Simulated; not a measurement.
# GaAs under changes of volume

One of the cells (19.493 Å³/atom); the others are scaled copies at fixed shape and fractional positions:

```
As Ga
1.0
     2.65711    0.00000    0.00000
     0.00000    5.23411    0.00000
     0.00000    0.00000    2.80316
As Ga
1 1
Direct
  0.00000 0.00000 0.00061
  0.00000 0.50000 0.64939
```

Measurements of this composition are mostly on another form, of space group No. 216.

- Program: an electronic-structure code
- Functional: PBE0
- Potentials or basis: built-in PAW
- Cutoff: 420 eV (not typed: the program's choice for these potentials)
- k mesh: 6 × 4 × 6
- Occupations: fermi-dirac, width 0.05 eV
- Spin: no spin polarisation

```csv
volume (Å³/atom),energy over the lowest point (meV/atom),pressure (GPa),largest force (eV/Å)
18.697,4.33,2.6,0.074
19.095,0.14,0.8,0.080
19.493,0.00,-0.6,0.088
20.686,19.89,-3.8,0.108
21.084,?,?,?
```

Question: What does the run at 21.084 Å³/atom give?

Answer: Energy over the lowest point 30.43 meV/atom; pressure -4.8 GPa; largest force 0.110 eV/Å.

Worked out: A Birch-Murnaghan fit of order 2 (a polynomial in V^(-2/3)) to the other rows has its minimum at 19.31 Å³/atom with B0 = V·E''(V) = 74 GPa at fixed shape and positions, which overstates the stiffness. It gives 32.26 meV/atom at 21.084 Å³/atom, against the run's 30.43, and -dE/dV = -5.5 GPa, against -4.8.

Energies are extrapolated to zero smearing.

Caveats: all runs use coarse meshes; the PAW data sets come from PBE, with cores solved anew for the run's functional, which leaves a small shift of forces and pressure; the thresholds are loose for stress.

Timing: 5 timed runs behind this (PBE0 single point; inputs of 2 atoms) needed 41 to 68 s of wall time each (median 43 s), on 2 threads of Arm Neoverse V2. Launch command: `dft run input.yaml --threads 2 --pin off --max-ram 5632MiB --backend cpu --events-out ev --progress --plain --runs-dir out`. The hosts were shared with other jobs. The program was a development build.
